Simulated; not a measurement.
HCOOH on a (100) slab of GaN (P6_3mc (No. 186)), 6 planes, outer planes GaN (top) and GaN (bottom), 1 a cell of 33.3 Å², relaxed and still whole (its atoms last):

```yaml
crystal:
  lattice:
    - [6.39313, 0.00000, 0.00000]
    - [0.00000, 5.20857, 0.00000]
    - [0.00000, 0.00000, 27.35448]
  atoms:
    - { symbol: Ga, position: [0.50000, 0.00081, 0.29246] }
    - { symbol: Ga, position: [0.00000, 0.00081, 0.29246] }
    - { symbol: N, position: [0.50000, 0.62419, 0.29246] }
    - { symbol: N, position: [0.00000, 0.62419, 0.29246] }
    - { symbol: Ga, position: [0.75000, 0.50081, 0.32619] }
    - { symbol: Ga, position: [0.25000, 0.50081, 0.32619] }
    - { symbol: N, position: [0.75000, 0.12419, 0.32619] }
    - { symbol: N, position: [0.25000, 0.12419, 0.32619] }
    - { symbol: Ga, position: [0.75000, 0.00081, 0.39366] }
    - { symbol: Ga, position: [0.25000, 0.00081, 0.39366] }
    - { symbol: N, position: [0.75000, 0.62419, 0.39366] }
    - { symbol: N, position: [0.25000, 0.62419, 0.39366] }
    - { symbol: Ga, position: [0.99906, 0.50010, 0.42587] }
    - { symbol: Ga, position: [0.50089, 0.50009, 0.42584] }
    - { symbol: N, position: [0.00005, 0.12393, 0.42641] }
    - { symbol: N, position: [0.49993, 0.12398, 0.42637] }
    - { symbol: Ga, position: [0.99990, 0.00470, 0.49687] }
    - { symbol: Ga, position: [0.49995, 0.00471, 0.49679] }
    - { symbol: N, position: [0.99864, 0.62810, 0.49568] }
    - { symbol: N, position: [0.50099, 0.62813, 0.49557] }
    - { symbol: Ga, position: [0.24992, 0.46985, 0.51764] }
    - { symbol: Ga, position: [0.74968, 0.47821, 0.52336] }
    - { symbol: N, position: [0.25003, 0.12197, 0.52819] }
    - { symbol: N, position: [0.74987, 0.12261, 0.52746] }
    - { symbol: O, position: [0.73099, 0.85684, 0.66160] }
    - { symbol: C, position: [0.74150, 0.80876, 0.61382] }
    - { symbol: O, position: [0.74374, 0.58404, 0.59902] }
    - { symbol: H, position: [0.72557, 0.69010, 0.67842] }
    - { symbol: H, position: [0.74668, 0.97932, 0.58782] }
```

Computed with DFT PBE+D3(BJ), scalar-relativistic, plane waves, PAW. Settings: cutoff 420 eV, Γ-centred mesh 3×3×1 on the computed 29-atom cell, Gaussian smearing of 0.05 eV; no spin polarisation. A dipole correction removes the field between periodic images along c.

It binds with 0.92 eV a molecule against the clean slab and the free molecule (no zero-point or thermal terms); its shortest contact is H–N 1.81 Å. Take first-order desorption with no barrier to adsorption, no reaction on the face and an assumed prefactor of 10^13 s⁻¹.

Problem. How long does a molecule stay at 300 K?

Solution. τ = ν⁻¹·exp(E/k_BT) with k_BT = 0.0259 eV: E/k_BT = 35.6, so τ ≈ 3×10^2 s. It outlasts a purge of seconds.

Problem. Where does its peak lie in a desorption experiment heated at 2 K/s?

Solution. The peak obeys E/(k_B·T_p²) = (ν/β)·exp(−E/k_BT_p). Solving gives T_p ≈ 338 K (E/k_BT_p = 31.6). An error of 0.1 eV in E moves it by about 37 K, and larger molecules have larger prefactors, which lowers it.

Problem. Another start (random tilt) ends as H + HCO2 with E_ads = -3.27 eV (negative is bound). What does this add?

Solution. The reacted state lies 2.36 eV below the whole molecule, and a relaxation reached it with no barrier from that start. The whole molecule may then be a precursor, and τ and T_p above hold only if it doesn't react first.

The clean reference is an ideal cut relaxed in this small cell. Real faces with dangling bonds reconstruct or are passivated, and a lower clean face would weaken the binding, shorten τ and lower T_p.

Wall-clock times, where recorded: PBE+D3(BJ) cell relaxation (4 atoms), 4.7 s on 8 threads; PBE+D3(BJ) single point (3 runs, 5 to 29 atoms), 3.2 to 29 s each on 4 threads; PBE+D3(BJ) relaxation (5 runs, 5 to 29 atoms), 28 s to 32 min each on 4 threads. They ran on various Arm Neoverse and Intel Xeon processors. Launch command of the longest: `dft run input.yaml --threads 4 --pin off --max-ram 10240MiB --backend cpu --events-out ev --progress --plain --runs-dir out`. Each time covers all that its run computed. The hosts were shared with other jobs. The program was a development build.
